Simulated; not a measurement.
Crystal: Ti2GeC.

```
CELL_PARAMETERS angstrom
3.08729 0.00000 0.00000
-1.54365 2.67367 0.00000
0.00000 0.00000 12.91561
ATOMIC_POSITIONS crystal
Ge 0.33333 0.66667 0.75000
Ge 0.66667 0.33333 0.25000
Ti 0.66667 0.33333 0.91066
Ti 0.33333 0.66667 0.08934
Ti 0.33333 0.66667 0.41066
Ti 0.66667 0.33333 0.58934
C 0.00000 0.00000 0.00000
C 0.00000 0.00000 0.50000
```

The cell is a database's computed one.

- Program: an electronic-structure code
- Task: relaxation of cell and atoms
- Functional: PBEsol
- Potentials or basis: built-in PAW
- Cutoff: 420 eV (not typed: the program's choice for these potentials)
- k mesh: 10 × 10 × 2
- Occupations: fermi-dirac, width 0.05 eV
- Spin: no spin polarisation

At the start: volume 13.33 Å³/atom.

Task: Where does the relaxation end?

Result: It ends after 5 steps and the volume is 13.02 Å³/atom (-2.3 %); space group P6_3/mmc (No. 194, to 0.05 Å).

The path:
```csv
step,energy change (eV),largest force (eV/Å),volume (Å³)
1,0.0000,0.2724,106.61
2,-0.0363,0.1961,103.54
3,-0.0426,0.0200,104.11
4,-0.0427,0.0007,104.14
5,-0.0411,0.0007,104.14
```

Final structure:
```
Ge Ti C
1.0
     3.05255    0.00000    0.00000
    -1.52628    2.64359    0.00000
     0.00000    0.00000   12.90494
Ge Ti C
2 4 2
Direct
  0.33333 0.66667 0.75000
  0.66667 0.33333 0.25000
  0.66667 0.33333 0.91108
  0.33333 0.66667 0.08892
  0.33333 0.66667 0.41108
  0.66667 0.33333 0.58892
  0.00000 0.00000 0.00000
  0.00000 0.00000 0.50000
```

Caveat: the plane-wave basis is chosen anew once the cell has moved, so the energies of steps on either side of that aren't comparable; the PAW data sets come from PBE, with cores solved anew for the run's functional, which leaves a small shift of forces and pressure.

Cost: the PBEsol cell relaxation behind this (8 atoms in its input) took 17 s of wall time on 4 threads of Arm Neoverse V1, with a peak memory of 0.56 GiB. Command: `dft run input.yaml --threads 4 --pin off --max-ram 11264MiB --backend cpu --events-out ev --progress --plain --runs-dir out`. The host was shared, so the time is rough. The program was a development build.
